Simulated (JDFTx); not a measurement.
The system is ZrO2.

```
CELL_PARAMETERS angstrom
0.00000 2.54507 2.54507
2.54507 0.00000 2.54507
2.54507 2.54507 0.00000
ATOMIC_POSITIONS crystal
Zr 0.00000 0.00000 0.00000
O 0.75000 0.75000 0.75000
O 0.25000 0.25000 0.25000
```

Measurements of this composition are mostly on another form, of space group No. 14.

| Property | Result |
| --- | --- |
| Program | JDFTx 1.7.0 (patched build) |
| Task | relaxation of cell and atoms |
| Functional | PBEsol |
| Potentials or basis | PseudoDojo-SR-PBEsol-0.4.1-standard |
| Cutoff | 1143 eV |
| Density cutoff | 9143 eV |
| k mesh | 9 × 9 × 9 |
| Occupations | fermi-dirac, width 0.05 eV |
| Spin | no spin polarisation |

At the start: pressure -4.2 GPa; volume 10.99 Å³/atom.

Question: How do energy, volume and symmetry change on relaxing?

Answer: Over 5 steps the energy falls by 2.4 meV/atom and the volume is 10.81 Å³/atom (-1.7 %); space group Fm-3m (No. 225, to 0.05 Å).

Step by step:
```
step  energy change (eV)  largest force (eV/Å)  pressure (GPa)  volume (Å³)
   1              0.0000                0.0000           -4.15        32.97
   2             -0.0020                0.0000           -3.54        32.89
   3             -0.0072                0.0000           -0.04        32.43
   4             -0.0072                0.0000            0.00        32.42
   5             -0.0072                0.0000            0.00        32.42
```

Final structure:
```
Zr O
1.0
     0.00000    2.53084    2.53084
     2.53084    0.00000    2.53084
     2.53084    2.53084    0.00000
Zr O
1 2
Direct
  0.00000 0.00000 0.00000
  0.75000 0.75000 0.75000
  0.25000 0.25000 0.25000
```

Run time: the PBEsol cell relaxation behind this (3 atoms in its input) took 3.5 min of wall time on one thread of Arm Neoverse V1. Command: `jdftx -c 1 -i ZrO2.in -o ZrO2.out`. The host was shared with other jobs.
